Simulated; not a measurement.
## A trial form of AlGaN₂

The calculation used DFT PBE, scalar-relativistic, plane waves, PAW. Cutoff 420 eV, Gaussian smearing, Γ-centred meshes. Cell and atoms relax first on a coarse mesh and then on a converged one. In between, the cell is made exact in the group found at 0.06 Å. The steps can't lower the symmetry of their start. No spin polarisation.

A trial structure of AlGaN₂ was built thus: random cell by space group and Wyckoff sites (P6/mmm, No. 191). Lengths were set from tabulated atomic sizes, so they are only a guess.

```
Al Ga N
1.0
     3.42644    0.00000    0.00000
    -1.71322    2.96738    0.00000
     0.00000    0.00000    5.71159
Al Ga N
1 1 2
Direct
  0.00000 0.00000 0.50000
  0.00000 0.00000 0.00000
  0.00000 0.00000 0.24232
  0.00000 0.00000 0.75768
```

Energies over the elements count from the elements' standard structures at the same level (N₂ as a molecule), with no fitted energy shifts.

Task: Where does the relaxation end?

Result: The symmetry stays P6/mmm (No. 191). The volume per atom grows by 173.7 %, from 14.5 to 39.7 Å³. The shortest distance goes from 1.38 Å (Ga–N) to 1.68 Å (Al–N). The ratio c/a of the conventional cell changes by a factor of 0.78. The energy falls by about 2.4 eV/atom (the start's value is from the coarse mesh). Conventional cell: a = 5.210 Å, c = 6.762 Å. Al has 2 N at 1.68 Å; Ga has 2 N at 1.70 Å; around N lie 1 Al at 1.68 Å and 1 Ga at 1.70 Å.

```yaml
crystal:
  lattice:
    - [5.21001, 0.00000, 0.00000]
    - [-2.60501, 4.51201, 0.00000]
    - [0.00000, 0.00000, 6.76195]
  atoms:
    - { symbol: Al, position: [0.00000, 0.00000, 0.50000] }
    - { symbol: Ga, position: [0.00000, 0.00000, 0.00000] }
    - { symbol: N, position: [0.00000, 0.00000, 0.25210] }
    - { symbol: N, position: [0.00000, 0.00000, 0.74790] }
```

Task: Give its energy and gap.

Result: The formation energy is +0.660 eV/atom. The gap on the 6×6×4 mesh of the 4-atom cell is 1.39 eV.

It can't be a ground state, since the elements alone are lower.

The last run used Gaussian smearing of 0.02 eV. Weakly bound directions are ill-defined at this level, which has no dispersion term. Kohn–Sham gaps at this level usually fall short of measured ones. A structure relaxed within its symmetry needn't be a true minimum. Another cell of AlGaN2 relaxed alike, in P3m1 (a Materials Project cell), lies 1.56 eV/atom lower, so this cell isn't the stable form at this level.

Wall-clock times with 4 atoms in the input, where recorded: PBE single point, 0.84 s; PBE cell relaxation (4 runs), 4.2 to 31 s each. They ran on one thread of Intel Xeon 6975P-C (Granite Rapids). Launch command: `dft run input.yaml --threads 1 --pin off --max-ram 2560MiB --backend cpu --events-out ev --progress --plain --runs-dir out`. The times give a sense of scale, and aren't a controlled comparison. The hosts were shared with other jobs. The program was a development build.
